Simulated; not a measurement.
# TaP under changes of volume

One of the cells (15.756 Å³/atom); the others are scaled copies at fixed shape and fractional positions:

```
Ta P
1.0
    -1.66250    1.66250    5.70070
     1.66250   -1.66250    5.70070
     1.66250    1.66250   -5.70070
Ta P
2 2
Direct
  0.74958 0.74958 0.00000
  0.49958 0.99958 0.50000
  0.16642 0.16642 0.00000
  0.91642 0.41642 0.50000
```

The cell is a database's computed one.

- Program: an electronic-structure code
- Functional: LDA
- Potentials or basis: all-electron LAPW, scalar-relativistic
- Basis error allowed: 0.002 eV/atom
- k mesh: 11 × 11 × 11
- Occupations: fermi-dirac, width 0.05 eV
- Spin: no spin polarisation

| volume (Å³/atom) | energy over the lowest point (meV/atom) | pressure (GPa) | largest force (eV/Å) |
| --- | --- | --- | --- |
| 14.811 | 6.25 | 5.8 | 0.037 |
| 15.126 | 0.00 | 0.7 | 0.028 |
| 15.441 | 3.21 | -3.9 | 0.019 |
| 15.756 | 14.91 | -7.9 | 0.011 |
| 16.071 | 34.23 | -11.6 | 0.004 |
| 16.386 | ? | ? | ? |
| 16.702 | 92.67 | -17.8 | 0.009 |

**Question.** What does the run at 16.386 Å³/atom give?

**Answer.** Energy over the lowest point 60.39 meV/atom; pressure -14.9 GPa; largest force 0.003 eV/Å.

Worked out: A Birch-Murnaghan fit of order 3 (a polynomial in V^(-2/3)) to the other rows has its minimum at 15.17 Å³/atom with B0 = V·E''(V) = 228 GPa and B' = 4.3 at fixed shape and positions, which overstates the stiffness. It gives 60.34 meV/atom at 16.386 Å³/atom, against the run's 60.39, and -dE/dV = -14.9 GPa, against -14.9.

Energies are extrapolated to zero smearing.

Run times: 7 timed runs behind this (LDA single point; inputs of 4 atoms) needed 1.8 to 1.9 min of wall time each (median 1.9 min), on 2 threads of Arm Neoverse V2. Launch command: `dft run input.yaml --threads 2 --pin off --max-ram 6144MiB --backend cpu --events-out ev --progress --plain --runs-dir out`. The hosts were shared, and the program was a development build.
